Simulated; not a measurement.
## Fe3Si at several levels of theory

One geometry, relaxed with PBE, and single points on it; plane waves with PAW potentials, scalar-relativistic unless the row names spin-orbit coupling. Meshes are on the primitive cell of 4 atoms. Gaps are the least over mesh and band path; pressure is positive in compression. Smearing is Gaussian, 0.10 eV.

```
Fe Si
1.0
     0.00000    2.80096    2.80096
     2.80096    0.00000    2.80096
     2.80096    2.80096    0.00000
Fe Si
3 1
Direct
  0.50000 0.50000 0.50000
  0.25000 0.25000 0.25000
  0.75000 0.75000 0.75000
  0.00000 0.00000 0.00000
```

| level | cutoff (eV) | k mesh | gap (eV) | pressure (GPa) | largest moment (μB) | rough cost with bands (core-min) |
| --- | --- | --- | --- | --- | --- | --- |
| PBE | 420 | 14×14×14 | 0 | 0.0 | 2.53 | 1.5 |

**Question.** What do r2SCAN, PBEsol give on the same cell?

**Answer.**
```csv
level,cutoff (eV),k mesh,gap (eV),pressure (GPa),largest moment (μB),rough cost with bands (core-min)
r2SCAN,500,14×14×14,0,1.9,2.64,3
PBEsol,420,14×14×14,0,-8.5,2.52,1.8
```

The state reached may not be the lowest one. Only parallel moments were tried here.

Hardware used for the timed runs behind this: one thread of Arm Neoverse V2. The hosts were shared, and the program was a development build.
